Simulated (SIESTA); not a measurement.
**TiRu under changes of volume**

One of the cells (14.425 Å³/atom); the others are scaled copies at fixed shape and fractional positions:

```
Ru Ti
1.0
     3.06700    0.00000    0.00000
     0.00000    3.06700    0.00000
     0.00000    0.00000    3.06700
Ru Ti
1 1
Direct
  0.00000 0.00000 0.00000
  0.50000 0.50000 0.50000
```

* Program: SIESTA 5.4.2
* Functional: LDA
* Potentials or basis: PseudoDojo 0.4 standard (LDA files)
* Basis: DZP (energy shift 0.003 Ry; two zetas on semicore shells)
* Grid cutoff: 800 Ry
* Energy shift: 0.003 Ry
* k mesh: 9 × 9 × 9
* Occupations: fermi-dirac, width 0.05 eV
* Spin: no spin polarisation

```tsv
volume (Å³/atom)	energy over the lowest point (meV/atom)	pressure (GPa)
13.559	6.91	6.6
13.848	0.00	1.0
14.136	?	?
14.425	14.07	-8.6
14.713	33.29	-12.7
15.002	59.48	-16.4
15.290	91.94	-19.6
```

Q: What does the run at 14.136 Å³/atom give?

A: Energy over the lowest point 2.69 meV/atom; pressure -4.1 GPa.

Worked out: A Birch-Murnaghan fit of order 3 (a polynomial in V^(-2/3)) to the other rows has its minimum at 13.91 Å³/atom with B0 = V·E''(V) = 252 GPa and B' = 4.1. It gives 2.70 meV/atom at 14.136 Å³/atom, against the run's 2.69, and -dE/dV = -4.0 GPa, against -4.1.

Energies are extrapolated to zero smearing.

Caveats: the basis of atomic orbitals isn't converged, which shifts pressures, moduli and gaps.

Run times: 7 timed runs behind this (LDA single point; inputs of 2 atoms) took 90 s to 1.8 min of wall time each (median 1.7 min), on one thread of Arm Neoverse V1. Launch command of the longest: `siesta TiRu.fdf > TiRu.out 2>&1`. The hosts were shared, so the times are rough.
